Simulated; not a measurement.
AgF: frozen-core PAW against all-electron methods

```
CELL_PARAMETERS angstrom
0.00000 2.46089 2.46089
2.46089 0.00000 2.46089
2.46089 2.46089 0.00000
ATOMIC_POSITIONS crystal
Ag 0.00000 0.00000 0.00000
F 0.50000 0.50000 0.50000
```

Atoms are numbered in the order listed.

The cell is the one relaxed in the Materials Project (mp-7592), not relaxed further here; entries there can be hypothetical.

Levels of theory: DFT, PBE, PAW with the program's default frozen-core files, scalar-relativistic; DFT, PBE, all-electron LAPW, scalar-relativistic.

For PAW: a Γ-centred 13×13×13 k mesh, Fermi–Dirac smearing of 0.05 eV, cutoff 420 eV, no spin polarisation. LAPW targets a basis error of 0.5 meV/atom. The runs share mesh, smearing and spin set-up. Plane-wave (PAW) pressures include the program's estimate of the Pulay term.

Stress and pressure are positive in compression.

Levels count from the Fermi level.

PAW results:

```tsv
quantity	PAW
pressure (GPa)	4.16
highest filled level at X (eV)	-1.185
lowest empty level at X (eV)	5.337
highest filled level at L (eV)	-0.109
lowest empty level at L (eV)	4.803
highest filled level at Γ (eV)	-0.600
lowest empty level at Γ (eV)	15.186
```

Question: What does all-electron LAPW give for the same quantities?

Answer: 
| quantity | LAPW |
| --- | --- |
| pressure (GPa) | 4.13 |
| highest filled level at X (eV) | -1.186 |
| lowest empty level at X (eV) | 5.339 |
| highest filled level at L (eV) | -0.109 |
| lowest empty level at L (eV) | 4.801 |
| highest filled level at Γ (eV) | -0.601 |
| lowest empty level at Γ (eV) | 15.187 |

Time and hardware: of two timed runs behind this (inputs of 2 atoms), the shorter needed 3.4 s of wall time and the longer 19 s, on one thread (processor not recorded). The program was a development build.
